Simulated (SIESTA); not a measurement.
ThP:

```
Th P
1.0
     0.00000    2.91200    2.91200
     2.91200    0.00000    2.91200
     2.91200    2.91200    0.00000
Th P
1 1
Direct
  0.51262 0.51326 0.47950
  0.01952 0.95295 0.99222
```

The cell isn't the ideal one: atoms moved at random, drawn with an rms of 0.15 Å.

- Program: SIESTA 5.4.2
- Task: relaxation of the atoms
- Functional: PBE
- Potentials or basis: unnamed-code NC with unnamed-code NC actinides (PBE files)
- Basis: SZ (energy shift 0.01 Ry; radii capped at 9.5 bohr)
- Grid cutoff: 800 Ry
- Energy shift: 0.01 Ry
- k mesh: 8 × 8 × 8
- Occupations: fermi-dirac, width 0.05 eV
- Spin: no spin polarisation

At the start: volume 24.69 Å³/atom.

**Question.** Where does the relaxation end?

**Answer.** Over 6 steps the energy falls by 164.4 meV/atom; space group Fm-3m (No. 225, to 0.05 Å).

Step by step:
```csv
step,energy change (eV),largest force (eV/Å)
1,0.0000,3.0409
2,-0.2909,1.0384
3,-0.1676,2.1425
4,-0.3288,0.0425
5,-0.0129,2.9755
6,-0.3288,0.0108
```

Final structure:
```yaml
crystal:
  lattice:
    - [0.00000, 2.91200, 2.91200]
    - [2.91200, 0.00000, 2.91200]
    - [2.91200, 2.91200, 0.00000]
  atoms:
    - { symbol: Th, position: [0.51605, 0.48318, 0.48590] }
    - { symbol: P, position: [0.01606, 0.98301, 0.98589] }
```

Caveat: the basis has no polarisation orbitals; short orbitals over semicore shells can move pressures by several GPa; the basis of atomic orbitals isn't converged, which shifts pressures, moduli and gaps.

Time and hardware: the PBE relaxation behind this (2 atoms in its input) took 89 s of wall time on one thread of Arm Neoverse V2. Launch command: `siesta < ThP.fdf > ThP.out 2>&1`. The host was shared, so the time is rough.
